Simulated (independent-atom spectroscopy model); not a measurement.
## Microprobe k-ratios of CeH₃

Material: CeH₃, density 5.886 g/cm³ (from a DFT-relaxed cell). Simulated microprobe data: single-scattering Monte Carlo (8000 tracks, Dirac elastic cross sections, Joy-Luo stopping), k-ratios against notional pure-element standards, absorption on the way out, no fluorescence or Coster-Kronig feeding. H to Be give no line.

Beam 10 keV at normal incidence, take-off angle 40°.

| line | mass share (%) | k-ratio | k / mass fraction | escaping fraction | mean depth (nm) |
| --- | --- | --- | --- | --- | --- |
| Ce Lα | 97.9 | 0.914 | 0.93 | 0.97 | 100 |

Run: 0.29 s of CPU time on 1 thread of Intel(R) Xeon(R) Processor @ 2.60GHz (shared host), peak memory 0.87 GiB. The time includes the standards where they had not yet been cached.
